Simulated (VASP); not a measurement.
**The equilibrium volume of 7 crystals: PBE beside LDA**

Computed equilibrium volume (Å³/atom) at each level. Volumes are each level's own minimum, from an equation of state or a relaxation of the cell. Space groups are those of the starting cells. Not every cell is the stable form of its formula. Spin polarisation and spin-orbit coupling are off unless named.

- PBE: VASP (PAW files made for PBE); cutoffs 580 to 900 eV; k meshes of 125 to 512 points
- LDA: VASP (PAW files made for LDA); cutoff 600 eV; k meshes of 125 to 512 points

```csv
crystal,PBE,LDA
"HfO2 (P2_1/c, 12 atoms)",11.656,10.997
PdIn (Pm-3m),18.040,16.675
"MoTe2 (P6_3/mmc, 6 atoms)",27.650,24.009
"W2B5 (R-3m, 7 atoms)",8.454,8.149
"ZnO (P6_3mc, 4 atoms)",12.393,11.400
"PbO2 (P4_2/mnm, 6 atoms)",14.839,13.795
"TiO2 (P4_2/mnm, 6 atoms)",10.611,10.088
```

How do the values move from PBE?

LDA lies below PBE in 7 of 7 crystals, with a median shift of -7.0 % (-13.2 % for MoTe2 to -3.6 % for W2B5). The figures use the values as printed. Spin-orbit coupling, where left out, moves volumes and moduli of the heaviest elements a little. Meshes of this size aren't converged for the metals. LDA stands for any of its common fits to the electron gas. Columns can differ in potentials and cutoffs within a row, which adds scatter of its own. Where several set-ups ran one level, the entry is one near their median; a run lay far from it for TiO2.

LDA contracts every crystal relative to PBE, as expected from its usual overbinding. PBE's gradient correction favours inhomogeneous densities, which weakens the bonding and expands the lattice. How far the volume moves depends also on the lattice's resistance to compression. W2B5, held together by strong B-B and W-B bonds, changes least (-3.6 %), and among the oxides TiO2 and HfO2 shift less than the more compressible ZnO and PbO2.

MoTe2 stands apart at -13.2 %. Its layers are held together largely by dispersion, which PBE essentially misses, so most of the difference probably lies in the gap between layers rather than in the Mo-Te bonds. LDA's smaller volume there doesn't mean that it describes van der Waals forces: its interlayer attraction comes from a local treatment of overlapping density tails, and any good agreement with the real spacing owes much to error cancellation. Without measured volumes alongside, the comparison shows how sensitive each crystal is to the functional, not which functional is more accurate.

Wall-clock times with 2 to 12 atoms in the input: LDA cell relaxation (7 runs), 27 s to 40 min each; PBE cell relaxation (7 runs), 30 s to 42 min each. They ran on one MPI rank of various AMD EPYC and Intel Xeon processors. Launch command: `mpirun -np 1 vasp_std > vasp.out`. This isn't a like-for-like benchmark. The hosts were shared with other jobs.
